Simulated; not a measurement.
# Li$_{2}$ZrN$_{2}$: the gap against volume

Li$_{2}$ZrN$_{2}$, P-3m1, a = 3.279 Å, c = 5.428 Å. The structure is a Materials Project entry; whether it is the stable form wasn't checked. The program: r2SCAN, PAW, 500 eV, Γ-centred 9×9×6 mesh on 5 atoms, Gaussian smearing 0.02 eV; no spin polarisation. Shape and atoms are relaxed at each volume; x = ln(V/V0) with V0 = 10.107 Å³/atom. The gap is read at the mesh points alone.

```
      x gap y (eV)
-0.0619       2.179
-0.0305           ?
 0.0000       2.160
 0.0296       2.149
 0.0583       2.135
```

Task: Fit a straight line to the other rows, give the volume deformation potential of the gap and its pressure coefficient, and predict the missing gap. B0 = 136.2 GPa.

Result: Means x = 0.006500, y = 2.1558; Σ(Δx)² = 0.007938, ΣΔxΔy = -0.002849; the slope is their ratio. y = 2.1581 − 0.35888 x. The slope is the deformation potential a = dE_g/d ln V = -0.36 eV, and dE_g/dP = −a/B0 = 2.63 meV/GPa. At x = -0.0305 the fit asked for gives 2.169 eV. The run gave 2.170 eV, so the fit is 0.001 eV too low, within the rms miss on the fitted rows (0.002 eV): the form describes this series only roughly.

An odd mesh misses points on the zone edge, so a gap read on it can be too wide. Semilocal functionals give gaps under the measured ones; changes of the gap mostly carry over better.

Cost: 5 runs of about 1.7 core-minutes in all, on AMD EPYC 9R14 (Zen 4) (shared hosts).